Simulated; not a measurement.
# Notes on a calculation: NaYbS₂ in the NaFeO2-type structure

**What was measured.** A measured cell of trigonal NaYbS2 (space group R-3m) at 293 K, from the Crystallography Open Database (1993), has a, c = 3.901, 19.736 Å and 21.68 Å³/atom.

Level of theory: DFT, PBE+U (U_eff = 6 eV on Yb 4f), scalar-relativistic, collinear spin; plane waves to 420 eV with PAW datasets, 8×8×8 k-mesh, Gaussian smearing of 0.05 eV. The datasets are the program's generated set soft_2.

The start was a prototype's sites filled with these elements; the Crystallography Open Database holds the compound in this structure.

Starting cell, 3 % over the database's volume:

```xyz
4
Lattice="1.9210 1.1091 6.9739 -1.9210 1.1091 6.9739 0.0000 -2.2182 6.9739" Properties=species:S:1:pos:R:3 pbc="T T T"
Na    0.0000    0.0000   10.4609
Yb    0.0000    0.0000    0.0000
S     0.0000    0.0000    5.5798
S     0.0000    0.0000   15.3419
```

Moments typed, the run going on from the state of an earlier one (μB, in the order of the atoms): 0.0, 1.0, 0.0, 0.0.

The runs in order:

```
run  level  k-mesh                                   kind  V (Å³/atom)  P (GPa)  E − E(final) (meV/atom)  gap on the mesh (eV)  largest moment (μB)
  1  PBE+U   6×6×6                             fixed cell        22.29      4.4                        –                  0.33                 0.92
  2  PBE+U   6×6×6  shape and atoms relaxed, volume fixed        22.29      0.0                        –                  0.11                 0.89
  3  PBE+U   8×8×8  shape and atoms relaxed, volume fixed        22.29      0.0                      0.0                  0.12                 0.89
  4  PBE+U   8×8×8  shape and atoms relaxed, volume fixed        22.38     -0.1                      0.0                  0.11                 0.89
  5  PBE+U   8×8×8  shape and atoms relaxed, volume fixed        22.30      0.0                      0.0                  0.12                 0.89
```

The final structure (symmetry read at 0.01 Å). The structure is trigonal, space group R-3m (No. 166). The conventional cell has a = 3.948 Å, b = 3.948 Å, c = 19.821 Å, α = 90.00°, β = 90.00°, γ = 120.00°. Na (site symmetry -3m) has 6 S at 2.92 Å as nearest neighbours. Yb (site symmetry -3m) has 6 S at 2.71 Å as nearest neighbours. S (site symmetry 3m) has 3 Yb at 2.71 Å and 3 Na at 2.92 Å as nearest neighbours. (Shells end 15 % past the nearest neighbour.)

Of 4 converged starts of the open shells, 4 reached the lowest state found. Among 4 magnetic starts the lowest energy, to 0.5 meV/atom, came from: antiferromagnetic, doubled cell, propagation vector (0, 0, 1/2). The next state (ferromagnetic) lies 1.6 meV/atom higher. At the final geometry the gap, band path included, is 0.12 eV (close to the smearing width) and the site spin moments are Yb 0.89 μB. The equation of state gives B0 = 44 GPa and B0′ = 4.8. The runs in the table took roughly 6 core-minutes.

**Reading the result.**

Hund's first rule gives Yb³⁺ with 13 f electrons 1 unpaired spin, a spin moment of 1 μB; the run has 0.89 μB on Yb (atomic spheres) and 13.12 f electrons on orthogonalised orbitals. The moment is close to the ion's, so in this run the shell is localised and nearly fully polarised. Without spin–orbit coupling the orbital moment, which adds to the spin in such a shell (free ion: L = 3 beside 2S = 1), is missing, so this isn't the moment that neutrons would see.

Bader charges against formal ones: Na +0.85 (+1), Yb +1.86 (+3), S −1.35 (−2). The cations give up 68 % of the formal charge; Bader charges stay under formal ones because the anions' density reaches into the cations' basins.

**Against experiment.** PBE+U gives 3.948, 19.821 Å and 22.30 Å³/atom, +2.9 % in volume (+1.0 % in length) from the database's cell. PBE tends to overestimate volumes, and a Hubbard U, which takes the open shell out of the bonding, usually adds to that.

With a Hubbard U or exact exchange the result depends on the state in which the open shell ends, and a lower one can't be excluded. Scalar-relativistic only: spin–orbit splittings of the heavy atoms' levels are missing. Site moments are of spin, integrated over atomic spheres.
